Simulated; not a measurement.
**Relaxing praseodymium (dhcp)**

Level of theory: DFT, LDA (PW92), plane waves (420 eV) with PAW, scalar-relativistic. The PAW files were generated under PBE, with cores re-solved for the functional.

k-point mesh 10×10×3, Fermi-Dirac smearing 0.05 eV, starting moments 2.00 ×4 μB. Cell and atoms relax.

Starting structure:

```yaml
crystal:
  lattice:
    - [3.6725007381, 0.0, 0.0]
    - [-1.8362503691, 3.1804789346, 0.0]
    - [0.0, 0.0, 11.8354]
  atoms:
    - { symbol: Pr, position: [0.0, 0.0, 0.0], spin: 2.0 }
    - { symbol: Pr, position: [0.0, 0.0, 0.5], spin: 2.0 }
    - { symbol: Pr, position: [0.3333333333, 0.6666666667, 0.75], spin: 2.0 }
    - { symbol: Pr, position: [0.6666666667, 0.3333333333, 0.25], spin: 2.0 }
hamiltonian:
  xc: lda
  pseudopotentials:
    kind: paw
    paw:
      Pr: "pseudopotentials/Pr.paw"
basis:
  ecutwfc: 420
  fft_grid_basis: typed
kpoints:
  mp_grid: { grid: [10, 10, 3], shift: [0, 0, 0] }
magnetization:
  spin_polarized: true
scf:
  occupations: { method: fermi_dirac, width: 0.05 }
relax:
  max_steps: 60
  f_tol: 0.01
  cell: {}
```

Q: The pressure at the start is -6.9 GPa. By how much does the volume change?

A: From 34.56 to 20.96 Å³ per atom, -39.3 %. The final cell has a = 3.036 Å, c = 10.505 Å (c/a = 3.460).

Q: How much energy does the relaxation gain?

A: 394.8 meV per atom.

Q: Which magnetic state does it end in?

A: ferromagnetic, net 1.51 μB per atom; moments 1.48 ×2, 1.37 ×2 μB.

The f occupation was not exhaustively searched.

The run behind this (4 atoms in its input) needed 2.8 min on 4 threads (processor not recorded). The program was a development build.
